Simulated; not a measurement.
ScAl$_{2}$: what symmetry allows forces and stress to be

```yaml
crystal:
  lattice:
    - [0.00000, 3.77765, 3.77765]
    - [3.77765, 0.00000, 3.77765]
    - [3.77765, 3.77765, 0.00000]
  atoms:
    - { symbol: Sc, position: [0.50000, 0.50000, 0.50000] }
    - { symbol: Sc, position: [0.73015, 0.76985, 0.76985] }
    - { symbol: Al, position: [0.12500, 0.12500, 0.12500] }
    - { symbol: Al, position: [0.62500, 0.12500, 0.12500] }
    - { symbol: Al, position: [0.12500, 0.62500, 0.12500] }
    - { symbol: Al, position: [0.12500, 0.12500, 0.62500] }
```

Theory: DFT PBE, scalar-relativistic, plane waves, PAW.

Plane waves to 420 eV, a k mesh through Γ of 8×8×8 on the computed 6-atom cell and Gaussian smearing (0.10 eV); no spin polarisation.

This distorted cell has space group Imm2, with 4 operations.

Q: Without a calculation: in which directions can each atom feel a force?

A: A force must be left unchanged by every operation that keeps its atom in place, so it lies in the space that those operations leave fixed. Atoms that the group maps onto each other feel forces of one size.
| atom | site symmetry | operations at the site | equivalent to atom | allowed force (Cartesian) |
| --- | --- | --- | --- | --- |
| Sc1 | mm2 | 4 | 1 | along (1.00, 0.00, 0.00) |
| Sc2 | mm2 | 4 | 2 | along (1.00, 0.00, 0.00) |
| Al3 | .m. | 2 | 3 | in the plane normal to (0.00, -0.71, 0.71) |
| Al4 | .m. | 2 | 3 | in the plane normal to (0.00, -0.71, 0.71) |
| Al5 | m.. | 2 | 5 | in the plane normal to (0.00, 0.71, 0.71) |
| Al6 | m.. | 2 | 5 | in the plane normal to (0.00, 0.71, 0.71) |

That leaves 6 independent force components of 18, tied by 1 condition that the forces sum to zero, so 5 remain. A relaxation in this cell that keeps the symmetry moves the atoms in these directions alone.

Q: And the stress tensor?

A: It must be invariant under the point group, which leaves 3 independent components: xz, xy vanish; yy = zz.

Q: Do the computed values obey this?

A: Yes. Forces (eV/Å):
```
Sc1  0.191  0.000  0.000
Sc2 -0.768  0.000  0.000
Al3  0.169 -0.031 -0.031
Al4  0.169  0.031  0.031
Al5  0.120  0.010 -0.010
Al6  0.120 -0.010  0.010
```

Stress (GPa, compression positive, xx yy zz yz xz xy): 1.62 1.26 1.26 -0.28 0.00 0.00. The program imposes the same operations on density, forces and stress, so this confirms the analysis and is no independent test of the calculation.

Cost: 1 run of about 0.73 core-minutes, on Arm Neoverse N1 (shared hosts).